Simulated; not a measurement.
Set up this calculation, as the native input.

```yaml
Task: band structure
Functional: revPBE
Potentials_or_basis: all-electron LAPW, scalar-relativistic
Cutoff: 163 eV (chosen from the basis error)
Basis_error_allowed: 0.002 eV/atom
k_mesh: 8 × 8 × 8
Occupations: fermi-dirac, width 0.1 eV
Spin: no spin polarisation
Hubbard_terms: La f U = 8 eV
Start_of_the_occupations: auto
Double_counting: fll
Hubbard_projectors: ortho-atomic
```

The system is LaSe.

```
La Se
1.0
     0.02968    2.94202    2.94693
     3.13169   -0.05783    3.03444
     3.09255    2.99038   -0.01869
La Se
1 1
Direct
  0.00000 0.00000 0.00000
  0.50000 0.50000 0.50000
```

The cell isn't the ideal one: cell strained at random at fixed volume.

These files were run (other wordings do the same):

input.yaml

```yaml
crystal:
  lattice:
    - [0.029678, 2.942016, 2.946934]
    - [3.131691, -0.057829, 3.034441]
    - [3.092552, 2.990385, -0.018691]
  atoms:
    - { symbol: La, position: [0.0, 0.0, 0.0] }
    - { symbol: Se, position: [0.5, 0.5, 0.5] }
kpoints:
  mp_grid: { grid: [8, 8, 8] }
  band_path:
    path: [[0.5, 0.5, 0.5], [0.0, 0.0, 0.0], [0.0, -0.5, 0.0]]
    npoints: 6
scf:
  occupations: { method: fermi_dirac, width: 0.1 }
hamiltonian:
  xc: revpbe
  pseudopotentials: { kind: all_electron, lapw: { basis_error: 0.002 } }
  hubbard:
    sites: [{ species: La, l: f, u_eff: 8 }]
    double_counting: fll
    projectors: ortho-atomic
output:
  forces: true
  stress: true
  eigenvalues: true
```

Potentials or basis: all-electron LAPW, scalar-relativistic.

The run is started by

```bash
$ dft run input.yaml --threads 2 --pin off --max-ram 6144MiB --backend cpu --events-out ev --progress --plain --runs-dir out
```

It gave:

| Item | Value |
| --- | --- |
| Pressure | 5.0 GPa |
| Band gap along the path | none (metal or under the smearing width) |

Caveat: U is the effective U less J, on atomic orbitals that reach past the spheres; spin-orbit coupling is left out, which moves the levels of the heavy elements; U without spin polarisation on a metal has little footing.

It took 26 s on 2 threads of Intel(R) Xeon(R) 6975P-C (Granite Rapids) (shared host), peak memory 0.87 GiB.
